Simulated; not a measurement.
The calculation used DFT PBE, scalar-relativistic, plane waves, PAW. All cells share a 420 eV cutoff and Γ-centred k meshes spaced about 0.3 Å⁻¹ or finer (0.25 for metals, 2π included). No spin polarisation.

This relaxed NbPS cell comes from a structure search over trial cells.

```yaml
crystal:
  lattice:
    - [-1.73078, 2.36436, 5.99762]
    - [1.73078, -2.36436, 5.99762]
    - [1.73078, 2.36436, -5.99762]
  atoms:
    - { symbol: Nb, position: [0.12376, 0.62376, 0.50000] }
    - { symbol: Nb, position: [0.87624, 0.37624, 0.50000] }
    - { symbol: P, position: [0.73792, 0.00000, 0.73792] }
    - { symbol: P, position: [0.26208, 0.00000, 0.26208] }
    - { symbol: S, position: [0.28704, 0.28704, 0.00000] }
    - { symbol: S, position: [0.71296, 0.71296, 0.00000] }
```

Task: Is this structure dynamically stable?

Result: As far as tested, yes. The phonons at Γ show no imaginary mode. (Phonon run: 12×12×12 k mesh, Gaussian smearing of 0.10 eV.) After random moves of the atoms it relaxes back. Other q points weren't tested. The optical modes at Γ run from 105 to 419 cm⁻¹. Nb has 4 S at 2.60–2.61 Å, 4 P at 2.60 Å and 1 Nb at 2.97 Å; around P lie 1 P at 2.25 Å, 1 P at 2.48 Å and 4 Nb at 2.60 Å; S has 4 Nb at 2.60–2.61 Å. It has the structure into which a cell as deposited in COD relaxes.

Phonons of metals hang on the k mesh and the smearing.

Wall times, where recorded: PBE cell relaxation (2 runs, 6 atoms), 5.7 to 6 min each on one thread; PBE phonon run, 14 min on 3 threads. They ran on Intel Xeon Platinum 8259CL (Skylake/Cascade Lake). Each time covers all that its run computed. The hosts were shared with other jobs. The program was a development build.
